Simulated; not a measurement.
**Hf2CN (R-3m): zero-pressure volume and bulk modulus with r²SCAN + rVV10**

The task here is to estimate one member of a computed series from the others.

Computed with an electronic-structure code (DFT r²SCAN + rVV10, scalar-relativistic, plane waves, PAW, unless a step's input says otherwise).

1 further run of the same task is left out (it didn't finish). Runs told in other sessions of the task aren't counted.

## The starting structure

The structure is trigonal, space group R-3m (No. 166). Conventional cell: a = 3.234 Å, b = 3.234 Å, c = 15.865 Å, α = 90.00°, β = 90.00°, γ = 120.00°. C (site symmetry -3m) is surrounded by 6 Hf at 2.28 Å. Hf (site symmetry 3m) has 3 C at 2.28 Å and 3 N at 2.30 Å in its first shell of neighbours. Around N (site symmetry -3m) lie 6 Hf at 2.30 Å.

Structure file:

```cif
data_structure
_symmetry_space_group_name_H-M 'R-3m:H'
_symmetry_Int_Tables_number 166
_cell_length_a 3.2336
_cell_length_b 3.2336
_cell_length_c 15.8649
_cell_angle_alpha 90.000
_cell_angle_beta 90.000
_cell_angle_gamma 120.000
_cell_volume 143.66
loop_
_atom_site_label
_atom_site_type_symbol
_atom_site_symmetry_multiplicity
_atom_site_Wyckoff_symbol
_atom_site_fract_x
_atom_site_fract_y
_atom_site_fract_z
_atom_site_occupancy
C1 C 3 a 0.00000 0.00000 0.00000 1
Hf1 Hf 6 c 0.00000 0.00000 0.74863 1
N1 N 3 b 0.66667 0.33333 0.83333 1
```

An earlier run on this cell at PBE gave 4.73 GPa at 11.972 Å³/atom (8×8×8 mesh), metallic. The cell is compressed at this level.

Set-up of the first run:

Input file input.yaml:

```yaml
crystal:
  lattice:
    - [1.6168180621, 0.9334703434, 5.2883049738]
    - [-1.6168180621, 0.9334703434, 5.2883049738]
    - [0.0, -1.8669406868, 5.2883049738]
  atoms:
    - { symbol: C, position: [0.0, 0.0, 0.0] }
    - { symbol: Hf, position: [0.7486296203, 0.7486296203, 0.7486296203] }
    - { symbol: Hf, position: [0.2513703797, 0.2513703797, 0.2513703797] }
    - { symbol: "N", position: [0.5, 0.5, 0.5] }
basis:
  ecutwfc: 500
  ecutrho_ratio: 4
kpoints:
  mp_grid: { grid: [8, 8, 8] }
hamiltonian:
  xc: r2scan
  dispersion: rvv10
scf:
  occupations: { method: gaussian, width: 0.05 }
output:
  forces: true
  stress: true
  eigenvalues: true
relax:
  f_tol: 0.02
  max_steps: 40
  cell: { stress_tol: 0.2, fix: [volume] }
```

Command:

```sh
> dft run input.yaml --threads 4 --pin off --max-ram 8192MiB --backend cpu --events-out ev --progress --plain --runs-dir out
```

Among the steps run: At the given cell; Stepping to 12.020 Å³/atom; Stepping to 11.975 Å³/atom; Volume × 0.98 of the new zero; Volume × 1.02 of the new zero; Volume × 0.96 of the new zero; Volume × 1.04 of the new zero.

One of the session's tables, all rows but one given; the rest of the session is left out.

It belongs to the step «Energy and pressure against volume». 

| volume (Å³/atom) | energy (meV/atom) | pressure (GPa) |
| --- | --- | --- |
| 11.496 | 17.14 | 11.87 |
| 11.735 | ? | ? |
| 11.975 | 0.00 | 0.00 |
| 12.214 | 3.87 | -5.09 |
| 12.454 | 14.97 | -9.68 |

Estimate the missing values for volume (Å³/atom) = 11.735.

Worked estimate for «energy (meV/atom)». A straight line through the neighbours (11.496, 17.14) and (11.975, 0.00) gives 17.14 + (0.00 − 17.14) × (11.735 − 11.496) / (11.975 − 11.496) = 8.59; a parabola fitted to 3 rows on both sides gives 4.44.

As computed: energy (meV/atom): 4.14; pressure (GPa): 5.63. In «energy (meV/atom)» the line misses by +4.45 and the parabola by +0.30.

Cost: 8 of the runs behind this (inputs of 4 atoms) took 7.9 to 33 s of wall time each (median 25 s), on 4 threads of Arm Neoverse V1. For example: PBE fixed-volume relaxation, 7.9 s. The hosts were shared, and the program was a development build.
